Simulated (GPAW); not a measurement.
# AgBr (Fm-3m) in GPAW: further runs, part 2 of 2

GPAW 26.7.0. Earlier steps stand in the parts before.

### 4 Relaxation of cell and atoms, RPBE+D3(BJ), target pressure 10 GPa, at which the enthalpy is minimised

File run.py:

```python
from ase.calculators.mixing import SumCalculator
from ase.filters import FrechetCellFilter
from ase.io import read, write
from ase.optimize import FIRE
from ase.units import GPa
from dftd3.ase import DFTD3
from gpaw import GPAW, PW

atoms = read('AgBr.xyz')

calc = GPAW(mode=PW(600),
            xc='RPBE',
            kpts={'size': (8, 8, 8), 'gamma': True},
            occupations={'name': 'fermi-dirac', 'width': 0.05},
            nbands=23,
            convergence={'density': 1e-05, 'forces': 0.0001},
            maxiter=150,
            txt='gpaw.txt')
atoms.calc = SumCalculator([calc, DFTD3(method='rpbe', damping='d3bj')])
opt = FIRE(FrechetCellFilter(atoms, scalar_pressure=10 * GPa), trajectory='relax.traj', logfile='-')
done = opt.run(fmax=0.02, steps=60)
calc.write('gs.gpw')
write('result.traj', atoms)
print('Converged:', done)
print('Cell:', atoms.cell.cellpar().round(4))
print('Volume:', round(atoms.get_volume(), 4))
print(atoms.get_scaled_positions().round(5))
```

File AgBr.xyz:

```xyz
2
Lattice="0.0000000000 2.8701500000 2.8701500000 2.8701500000 0.0000000000 2.8701500000 2.8701500000 2.8701500000 0.0000000000" Properties=species:S:1:pos:R:3 pbc="T T T"
Ag     0.0000000000      0.0000000000      0.0000000000
Br     2.8701500000      2.8701500000      2.8701500000
```

Potentials or basis: the program's PAW data sets (release 1.2.1) made for this functional, pw.

On the command line:

```bash
$ OMP_NUM_THREADS=1 python run.py
```

It converged, with:

```
Free energy                                            : -7.2945 eV
Relaxed volume                                         : 18.19 Å³/atom
Relaxed cell                                           : a = 3.719 Å, b = 3.719 Å, c = 3.719 Å, α = 60.00°, β = 60.00°, γ = 60.00°
Space group after relaxing (to 0.05 Å)                 : Fm-3m (No. 225)
Energy change on relaxing (the enthalpy is what falls) : -65.9 meV/atom
Ionic steps                                            : 17
Pressure after relaxing                                : 9.8 GPa
Band gap on the k mesh                                 : 0.93 eV, indirect (least direct gap 2.89 eV)
Dispersion energy per atom                             : -2.021 eV
```

The path:
```tsv
step	energy change (eV)	largest force (eV/Å)	pressure (GPa)	volume (Å³)
1	0.0000	0.0000	-8.60	47.29
2	-0.0947	0.0000	-7.24	45.38
3	-0.2112	0.0000	-3.40	41.98
4	-0.1995	0.0000	5.22	37.83
5	0.1105	0.0000	21.09	33.80
6	0.0913	0.0000	20.31	33.95
7	0.0560	0.0000	18.84	34.24
8	0.0098	0.0000	16.85	34.65
9	-0.0408	0.0000	14.54	35.17
10	-0.0899	0.0000	12.13	35.76
11	-0.1330	0.0000	9.77	36.39
12	-0.1329	0.0000	9.77	36.39
13	-0.1328	0.0000	9.78	36.39
14	-0.1326	0.0000	9.79	36.39
15	-0.1324	0.0000	9.80	36.38
16	-0.1322	0.0000	9.82	36.38
17	-0.1319	0.0000	9.83	36.38
```

Final structure:
```
CELL_PARAMETERS angstrom
0.00000 2.62983 2.62983
2.62983 0.00000 2.62983
2.62983 2.62983 0.00000
ATOMIC_POSITIONS crystal
Ag 0.00000 0.00000 0.00000
Br 0.50000 0.50000 0.50000
```

Levels at points of the mesh, in eV from the valence-band top:
| k point | band 10 | band 11 | band 12 | band 13 | band 14 | band 15 |
| --- | --- | --- | --- | --- | --- | --- |
| (0.00, 0.00, 0.00) | -3.05 | -3.05 | -3.05 | 0.93 | 9.83 | 9.83 |
| (0.50, 0.50, 0.00) | -3.52 | -3.52 | -3.09 | 0.99 | 6.59 | 10.32 |
| (0.50, 0.50, 0.50) | -3.17 | 0.00 | 0.00 | 2.89 | 6.12 | 6.12 |

Caveat: the real-space grid changes only in steps as the cell moves; the volume moved by over 15 % at a fixed basis, so the end points are rough. A k mesh can miss the band edges.

### 5 Relaxation of cell and atoms, RPBE+D4, target pressure -1 GPa, at which the enthalpy is minimised

Edit run.py of step 4 so:

```diff
@@ -3,8 +3,8 @@
 from ase.io import read, write
-from ase.optimize import FIRE
+from ase.optimize import BFGS
 from ase.units import GPa
-from dftd3.ase import DFTD3
+from dftd4.ase import DFTD4
 from gpaw import GPAW, PW
 
-atoms = read('AgBr.xyz')
+atoms = read('POSCAR')
 
@@ -18,5 +18,5 @@
             txt='gpaw.txt')
-atoms.calc = SumCalculator([calc, DFTD3(method='rpbe', damping='d3bj')])
-opt = FIRE(FrechetCellFilter(atoms, scalar_pressure=10 * GPa), trajectory='relax.traj', logfile='-')
-done = opt.run(fmax=0.02, steps=60)
+atoms.calc = SumCalculator([calc, DFTD4(method='rpbe')])
+opt = BFGS(FrechetCellFilter(atoms, scalar_pressure=-1 * GPa), trajectory='relax.traj', logfile='-')
+done = opt.run(fmax=0.01, steps=100)
 calc.write('gs.gpw')
```

File POSCAR:

```
AgBr
1.0
    0.0000000000      2.8701500000      2.8701500000
    2.8701500000      0.0000000000      2.8701500000
    2.8701500000      2.8701500000      0.0000000000
Ag Br
1 1
Direct
    0.0000000000      0.0000000000      0.0000000000
    0.5000000000      0.5000000000      0.5000000000
```

On the command line:

```bash
$ OMP_NUM_THREADS=1 python run.py
```

The run converged. Its results:

```
Free energy                                            : -5.8092 eV
Relaxed volume                                         : 24.15 Å³/atom
Relaxed cell                                           : a = 4.088 Å, b = 4.088 Å, c = 4.088 Å, α = 60.00°, β = 60.00°, γ = 60.00°
Space group after relaxing (to 0.05 Å)                 : Fm-3m (No. 225)
Energy change on relaxing (the enthalpy is what falls) : +1.7 meV/atom
Ionic steps                                            : 3
Pressure after relaxing                                : -1.0 GPa
Band gap on the k mesh                                 : 0.83 eV, indirect (least direct gap 2.72 eV)
Dispersion energy per atom                             : -0.726 eV
```

Step by step:
| step | energy change (eV) | largest force (eV/Å) | pressure (GPa) | volume (Å³) |
| --- | --- | --- | --- | --- |
| 1 | 0.0000 | 0.0000 | -0.07 | 47.29 |
| 2 | 0.0001 | 0.0000 | -0.20 | 47.43 |
| 3 | 0.0033 | 0.0000 | -0.97 | 48.30 |

Final structure:
```yaml
crystal:
  lattice:
    - [0.00000, 2.89054, 2.89054]
    - [2.89054, 0.00000, 2.89054]
    - [2.89054, 2.89054, 0.00000]
  atoms:
    - { symbol: Ag, position: [0.00000, 0.00000, 0.00000] }
    - { symbol: Br, position: [0.50000, 0.50000, 0.50000] }
```

Levels at points of the mesh, in eV from the valence-band top:
| k point | band 9 | band 10 | band 11 | band 12 | band 13 | band 14 | band 15 | band 16 |
| --- | --- | --- | --- | --- | --- | --- | --- | --- |
| (0.00, 0.00, 0.00) | -2.68 | -1.88 | -1.88 | -1.88 | 0.83 | 10.00 | 10.00 | 10.00 |
| (0.50, 0.00, 0.00) | -2.40 | -2.07 | 0.00 | 0.00 | 3.95 | 6.56 | 6.89 | 6.89 |
| (0.50, 0.50, 0.00) | -2.53 | -2.30 | -2.30 | -2.21 | 1.75 | 7.22 | 9.13 | 11.10 |
| (0.50, 0.50, 0.50) | -2.40 | -2.07 | 0.00 | 0.00 | 3.95 | 6.56 | 6.89 | 6.89 |

Caveat: the real-space grid changes only in steps as the cell moves. A k mesh can miss the band edges.

### 6 Overview

```tsv
level	potentials or basis	cell	optimizer	fmax	max steps	target pressure	gap on the mesh (eV)	pressure (GPa)
PBEsol+D3(BJ)	PAW data sets generated in the run's folder for this functional, pw	relaxed to 2 GPa	FIRE	0.05 eV/Å	40	2 GPa	0.49	2.1
PBEsol+D4	PAW data sets generated in the run's folder for this functional, pw	relaxed to -1 GPa	FIRE	0.05 eV/Å	40	-1 GPa	0.48	-1.2
RPBE+D3(BJ)	the program's PAW data sets (release 1.2.1) made for this functional, pw	relaxed to 10 GPa	FIRE	0.02 eV/Å	60	10 GPa	0.93	9.8
RPBE+D4	the program's PAW data sets (release 1.2.1) made for this functional, pw	relaxed to -1 GPa	BFGS	0.01 eV/Å	100	-1 GPa	0.83	-1.0
```

Alike in all rows: task relaxation of cell and atoms; no spin polarisation; k mesh 8 × 8 × 8; cutoff (eV) 600; smearing fermi-dirac 0.05 eV.

Caveats: the real-space grid changes only in steps as the cell moves; the volume moved by over 15 % at a fixed basis, so the end points are rough (some runs).

Absolute energies hang on the potentials; compare differences alone.
